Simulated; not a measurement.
**TaCuN2 under changes of volume**

One of the cells (12.377 Å³/atom); the others are scaled copies at fixed shape and fractional positions:

```
Ta Cu N
1.0
     1.56800    0.90529    5.81267
    -1.56800    0.90529    5.81267
     0.00000   -1.81057    5.81267
Ta Cu N
1 1 2
Direct
  0.50000 0.50000 0.50000
  0.00000 0.00000 0.00000
  0.88100 0.88100 0.88100
  0.11900 0.11900 0.11900
```

```yaml
Program: an electronic-structure code
Functional: PBEsol
Potentials_or_basis: built-in PAW
Cutoff: "420 eV (not typed: the program's choice for these potentials)"
k_mesh: 8 × 8 × 8
Occupations: fermi-dirac, width 0.05 eV
Spin: no spin polarisation
```

| volume (Å³/atom) | energy over the lowest point (meV/atom) | pressure (GPa) | gap on the mesh (eV) | largest force (eV/Å) |
| --- | --- | --- | --- | --- |
| 11.634 | 170.37 | 36.6 | 0.85 | 7.832 |
| 11.881 | 119.27 | 29.6 | 0.87 | 7.330 |
| 12.129 | 78.46 | 23.3 | 0.88 | 6.856 |
| 12.377 | 46.94 | 17.6 | 0.90 | 6.409 |
| 12.624 | 23.86 | 12.4 | 0.91 | 5.987 |
| 12.872 | ? | ? | ? | ? |
| 13.119 | 0.00 | 3.4 | 0.94 | 5.211 |

Question: What does the run at 12.872 Å³/atom give?

Answer: Energy over the lowest point 8.44 meV/atom; pressure 7.7 GPa; gap on the mesh 0.92 eV; largest force 5.588 eV/Å.

Worked out: A Birch-Murnaghan fit of order 3 (a polynomial in V^(-2/3)) to the other rows has its minimum at 13.34 Å³/atom, just outside them, with B0 = V·E''(V) = 200 GPa and B' = 4.3 at fixed shape and positions, which overstates the stiffness. It gives 8.47 meV/atom at 12.872 Å³/atom, against the run's 8.44, and -dE/dV = 7.7 GPa, against 7.7. A straight line through the other rows of the gap, of slope 0.735 eV per unit of ln V, gives 0.93 eV, against the run's 0.92.

Energies are extrapolated to zero smearing.

Caveats: spin-orbit coupling is left out, which moves the levels of the heavy elements; the PAW data sets come from PBE, with cores solved anew for the run's functional, which leaves a small shift of forces and pressure; forces of over 1 eV/Å show positions far from the minimum, so gaps and moduli don't describe the material at rest.

A mesh can miss the band edges.

Time and hardware: 7 timed runs behind this (PBEsol single point; inputs of 4 atoms) needed 4 to 5.9 s of wall time each (median 4.5 s), on one thread of Intel Xeon at 2.3 GHz. Launch command: `dft run input.yaml --threads 1 --pin off --max-ram 3584MiB --backend cpu --events-out ev --progress --plain --runs-dir out`. The hosts were shared with other jobs. The program was a development build.
